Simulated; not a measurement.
# LiIn

```
Li In
1.0
     0.00000    3.39300    3.39300
     3.39300    0.00000    3.39300
     3.39300    3.39300    0.00000
Li In
2 2
Direct
  0.00000 0.00000 0.00000
  0.25000 0.25000 0.25000
  0.50000 0.50000 0.50000
  0.75000 0.75000 0.75000
```

Atoms are numbered in the order listed.

The conventional cell has a = 6.786 Å, b = 6.786 Å, c = 6.786 Å, α = 90.00°, β = 90.00°, γ = 90.00°. Li (atom 1) has 4 Li at 2.94 Å and 4 In at 2.94 Å as nearest neighbours. In (atom 3) is surrounded by 4 Li at 2.94 Å and 4 In at 2.94 Å.

The cell is COD entry 1539527, as deposited and not checked against the literature; nothing was relaxed. It is an old determination, and later ones may differ.

No spin–orbit coupling, which matters for the heavy atoms here.

Levels of theory: DFT, PBE, all-electron LAPW, scalar-relativistic; DFT, PBE, PAW with the program's default frozen-core files, scalar-relativistic.

For LAPW: a Γ-centred 9×9×9 k mesh, Fermi–Dirac smearing of 0.03 eV, basis error target 1 meV/atom, no spin polarisation. PAW takes a cutoff of 420 eV at this cell. The runs share mesh, smearing and spin set-up. Values come from LAPW unless marked.

```json
{"Band gap": "none: bands cross the Fermi level, a metal", "Pressure at this cell": "1.84 GPa", "Löwdin charges (with 0.11 e of the cell spilling out of the atomic basis, so their sizes and signs hang on that basis)": "Li1 0.72, In3 -0.66 e", "Volume per atom": "19.53 Å³"}
```

Task: Density of states at the Fermi level (0.2 eV bin): what does the calculation give?

Result: 0.50 states/eV per cell.

Task: Bader charges (from the PAW run): what does the calculation give?

Result: Li1 +0.84, In3 -0.84 e.

Run times: of two timed runs behind this (inputs of 4 atoms), the shorter took 36 s of wall time and the longer 37 s, on one thread (processor not recorded). Launch command: `dft run input.yaml --threads 1 --pin off --max-ram 3072MiB --backend cpu --events-out ev --progress --plain --runs-dir out`. The program was a development build.
